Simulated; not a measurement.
## Al3Cu: single point with PBE

Crystal: Al3Cu.

```
Cu Al
1.0
     2.77841    0.00000    0.00000
     0.00000    2.77841    0.00000
     0.00000    0.00000    7.51340
Cu Al
1 3
Direct
  0.99047 0.00678 0.99577
  0.49501 0.49918 0.77187
  0.50029 0.49998 0.23068
  0.00447 0.99440 0.49774
```

The cell comes from a database or a generator and needn't be the stable form of this composition.

The cell isn't the ideal one: atoms moved at random, drawn with an rms of 0.05 Å.

```yaml
Program: an electronic-structure code
Task: single point
Functional: PBE
Potentials_or_basis: built-in PAW
Cutoff: "420 eV (not typed: the program's choice for these potentials)"
k_mesh: 10 × 10 × 4
Occupations: fermi-dirac, width 0.05 eV
Spin: no spin polarisation
```

```
Pressure               : 3.9 GPa
Largest force          : 0.448 eV/Å
Band gap on the k mesh : none (metal or under the smearing width)
```

Forces on the atoms (eV/Å):
```
Cu   0.050 -0.057  0.226
Al   0.000  0.030  0.076
Al  -0.028  0.010 -0.447
Al  -0.023  0.017  0.145
```

Stress tensor (GPa, compression positive):
```
 3.23 -0.01 -0.03
-0.01  3.23 -0.02
-0.03 -0.02  5.15
```

Levels at points of the mesh, in eV from the Fermi level:
```csv
k point,band 11,band 12,band 13,band 14,band 15,band 16,band 17,band 18
"(0.00, 0.00, 0.00)",-3.51,-3.11,-1.75,0.71,6.11,6.51,6.51,7.81
"(0.00, 0.00, -0.50)",-3.51,-3.46,-3.11,4.33,5.81,6.10,6.95,6.95
"(0.00, -0.50, 0.00)",-3.61,-3.58,-3.40,-2.40,-1.75,2.74,3.85,4.25
"(0.00, -0.50, -0.50)",-3.58,-3.40,-2.56,-1.00,-0.90,0.10,0.85,8.79
"(-0.50, 0.00, 0.00)",-3.61,-3.58,-3.40,-2.40,-1.75,2.74,3.85,4.25
"(-0.50, 0.00, -0.50)",-3.58,-3.40,-2.56,-1.00,-0.90,0.10,0.85,8.79
"(-0.50, -0.50, 0.00)",-2.65,-0.71,-0.51,0.18,0.18,0.41,0.41,0.62
"(-0.50, -0.50, -0.50)",-1.89,-1.76,-1.76,-0.77,-0.71,0.60,1.65,3.24
```

It took 7.2 s on 2 threads of Arm Neoverse V2, with other jobs on the host, peak memory 0.49 GiB.
